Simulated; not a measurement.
**NaInSe₂: computed properties**

Theory: DFT PBE, scalar-relativistic, plane waves, PAW.

Settings: cutoff 420 eV, Γ-centred mesh 9×9×9 on the computed 4-atom cell, Gaussian smearing of 0.02 eV; no spin polarisation.

The structure is relaxed at this level of theory with its symmetry kept. Whether it is the stable form of this composition wasn't checked.

```
CELL_PARAMETERS angstrom
2.01886 1.16559 7.05982
-2.01886 1.16559 7.05982
0.00000 -2.33118 7.05982
ATOMIC_POSITIONS crystal
Na 0.50000 0.50000 0.50000
In 0.00000 0.00000 0.00000
Se 0.25979 0.25979 0.25979
Se 0.74021 0.74021 0.74021
```

(1) Formation energy from the elements' standard states (uncorrected)?

(2) Kohn–Sham band gap?

(3) Löwdin character of the top 1 eV of the valence band?

(4) Löwdin character of the lowest 1 eV of the conduction band?

(5) Bader charges (e)?

Answers

(1) -0.803 eV/atom.

(2) 0.98 eV.

(3) Se 4p 94 %.

(4) In 5s 42 %, Se 4p 39 %, Na 3s 10 %, unprojected 5 %.

(5) Na (1 in the cell) 0.84, In (1 in the cell) 1.14, Se (2 in the cell) -0.99.

Cost: 4 timed runs behind this took 2.2 to 74 s of wall time each, on one thread (processor not recorded). For example: PBE single point, 74 s. The program was a development build.
